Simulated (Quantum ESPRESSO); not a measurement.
Something may be wrong with this Quantum ESPRESSO 7.5 calculation of InO.

Contents of pw.in:

```
&CONTROL
  calculation = 'scf'
  prefix = 'pwscf'
  outdir = './tmp'
  pseudo_dir = './pseudo'
  tprnfor = .true.
  tstress = .true.
  disk_io = 'low'
/
&SYSTEM
  ibrav = 0
  nat = 4
  ntyp = 2
  ecutwfc = 84
  nbnd = 27
  input_dft = 'b86bpbe'
  occupations = 'smearing'
  smearing = 'fd'
  degauss = 0.00367493
/
&ELECTRONS
  conv_thr = 8d-10
  electron_maxstep = 100
  mixing_beta = 0.5
/
ATOMIC_SPECIES
In   114.8180 In.upf
O     15.9990 O.upf
CELL_PARAMETERS angstrom
   3.4536138013    0.0000000000    0.0000000000
  -1.7268069007    2.9909172868    0.0000000000
   0.0000000000    0.0000000000   15.8771000000
ATOMIC_POSITIONS crystal
In     0.6981910000    0.3045850000    0.4119860000
In     0.6810210000    0.3184830000    0.5820080000
O     -0.0219230000    0.0232730000    0.3548530000
O     -0.0158460000    0.0015390000    0.6257210000
```

Potentials or basis: PseudoDojo 0.4.1 SR PBE standard.

Command:

```sh
$ OMP_NUM_THREADS=1 pw.x -in pw.in > pw.out
```

pw.out:

```text
This program is part of the open-source Quantum ESPRESSO suite
     for quantum simulation of materials; please cite
         "P. Giannozzi et al., J. Phys.:Condens. Matter 21 395502 (2009);
         "P. Giannozzi et al., J. Phys.:Condens. Matter 29 465901 (2017);
         "P. Giannozzi et al., J. Chem. Phys. 152 154105 (2020);
     in publications or presentations arising from this work. More details at

     IMPORTANT: XC functional enforced from input :
     Exchange-correlation= B86BPBE
                           (   1   4  22   4   0   0   0)
     Any further DFT definition will be discarded
     Please, verify this is what you really want

     gamma-point specific algorithms are used

     G-vector sticks info
[... 95 lines left out ...]
     iteration #  2     ecut=    84.00 Ry     beta= 0.50
     Davidson diagonalization with overlap
     ethr =  6.00E-03,  avg # of iterations =  2.0
[... 81 lines left out ...]
     iteration # 14     ecut=    84.00 Ry     beta= 0.50
     Davidson diagonalization with overlap
     ethr =  1.69E-11,  avg # of iterations =  2.0

     End of self-consistent calculation

[... 7 lines left out ...]
     the Fermi energy is    -0.1723 ev

!    total energy              =    -331.79690614 Ry
     estimated scf accuracy    <          3.3E-10 Ry
     smearing contrib. (-TS)   =      -0.00005838 Ry
     internal energy E=F+TS    =    -331.79684776 Ry

     The total energy is F=E-TS. E is the sum of the following terms:
     one-electron contribution =   -1063.84888509 Ry
     hartree contribution      =     550.26595447 Ry
     xc contribution           =     -97.64046401 Ry
     ewald contribution        =     279.42654687 Ry

     convergence has been achieved in  14 iterations

     Forces acting on atoms (cartesian axes, Ry/au):

     atom    1 type  1   force =    -0.10240435    0.05982315   -0.00142141
     atom    2 type  1   force =    -0.05538882    0.03271308    0.02914509
     atom    3 type  2   force =     0.10555048   -0.06174555   -0.12874881
     atom    4 type  2   force =     0.05224268   -0.03079068    0.10102513

     Total force =     0.253906     Total SCF correction =     0.000067

     Computing stress (Cartesian axis) and pressure

          total   stress  (Ry/bohr**3)                   (kbar)     P=       78.75
   0.00050323  -0.00030980  -0.00011602           74.03      -45.57      -17.07
  -0.00030980   0.00018410   0.00006797          -45.57       27.08       10.00
  -0.00011602   0.00006797   0.00091864          -17.07       10.00      135.14

=------------------------------------------------------------------------------=
   JOB DONE.
=------------------------------------------------------------------------------=
```

Among its messages:

```text
negative rho
```

Task: Diagnose the run.

Result: The run converged. The input holds a flaw that was put in on purpose: missing k-point card. The program doesn't stop on it, so the numbers can't be trusted though the run ends normally.

Timing: the Quantum ESPRESSO run behind this (4 atoms in its input) needed 7.3 s on one thread of Intel Xeon Platinum 8488C (Sapphire Rapids). The host was shared with other jobs, which can slow a run.
